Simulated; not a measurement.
**What DFT gives for BaMg$_{2}$Sb$_{2}$**

```
Mg Sb Ba
1.0
     2.38005    4.12237    0.00000
    -2.38005    4.12237    0.00000
     0.00000    0.00000    8.08319
Mg Sb Ba
2 2 1
Cartesian
  -0.0002 2.7484 5.0496
  0.0002 5.4964 3.0336
  -0.0002 2.7484 2.1663
  0.0002 5.4964 5.9169
  0.0000 0.0000 0.0000
```

The numbers come from plane-wave PAW DFT: PBEsol, no spin polarisation, 420 eV, 6×6×3 Γ-centred k points, fermi-dirac occupations (width 0.1 eV). Nothing was relaxed.

What do density and ELF say about some of the short contacts?

Mg–Sb at 2.88 Å: least valence density 0.17 e/Å³ and ELF 0.11 there, a closed-shell (ionic or weak) contact. Ba–Sb at 3.50 Å: least valence density 0.13 e/Å³ and ELF 0.15 there, a closed-shell (ionic or weak) contact. Ba–Mg at 4.09 Å: least valence density 0.05 e/Å³ and ELF 0.08 there, a closed-shell (ionic or weak) contact. Both are smooth PAW fields, read partly inside the augmentation spheres.

What is the band gap?

The gap is 0.80 eV, indirect (the least direct gap found is 1.53 eV).

What is the formation energy?

-0.79 eV an atom against the elements' usual phases (free molecules for gases, crystals otherwise, with no correction for O₂ or N₂), so it is bound against them; other compounds may still compete. Relaxing would lower it.

Which atom feels the largest force, and which way?

The largest is on Sb3 (and as large on other atoms): 0.14 eV/Å, components (0.00, 0.00, -0.14). It makes 108° with the line to a nearest neighbour, Mg2 at 2.88 Å.

Is the cell too large or too small?

The pressure is -0.1 GPa (compression positive), so with the atoms held at these fractions the cell is close to zero pressure.

How is the charge shared?

Bader charges in e: Ba +1.23, Mg +1.46, Sb -2.08. In the mean Mg gives up most and Sb takes most.

Origin: a database entry at a rescaled volume. Caveats: no spin-orbit coupling, which can shift this gap by tenths of an eV.

Cost: the run behind this (5 atoms in its input) took 49 s on one thread (processor not recorded). The program was a development build.
